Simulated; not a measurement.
SrCd: strain energy, fitted

SrCd, Pm-3m, a = 4.072 Å. The structure is a COD entry; whether it is the stable form wasn't checked. The program: PBE, PAW, 420 eV, Γ-centred 10×10×10 mesh on 2 atoms, Gaussian smearing 0.10 eV; no spin polarisation. Series: uniaxial strain along a, with b, c and atoms relaxed; x is the strain in per cent. y is the free energy over the unstrained cell, V0 = 33.763 Å³/atom.

| x (%) | y (meV/atom) |
| --- | --- |
| -6.0 | ? |
| -4.0 | 6.13 |
| -2.0 | 1.53 |
| 0.0 | 0.00 |
| 2.0 | 1.40 |
| 4.0 | 5.53 |
| 6.0 | 11.91 |

Question: Fit y = c2 x² + c3 x³ to the other rows, turn c2 into a modulus, and predict the missing energy.

Answer: Least squares on the rows shown. y = 0.3631 x² − 0.005282 x³. In eV per unit strain² c2 is 3.631; this is Young's modulus along the axis (E = ½ Y V0 ε²): 2 × 3.631 × 160.2 / (33.763) = 34 GPa. At x = -6.0 the fit asked for gives 14.21 meV/atom. The run gave 13.82 meV/atom, so the fit is 0.39 meV/atom too high, 2.8 % of the span of the series, against an rms of 0.03 meV/atom on the fitted rows. The row lies outside the fitted range. With a term in x⁴ added, a fit to the same known rows predicts 13.96 meV/atom, so most of the miss is curvature that the known rows already hold.

Wall time of the runs with 2 atoms in the input, where recorded: PBE single point, 2.7 s; PBE cell relaxation (6 runs), 19 to 32 s each. They ran on one thread (processor not recorded). This isn't a like-for-like benchmark. The program was a development build.
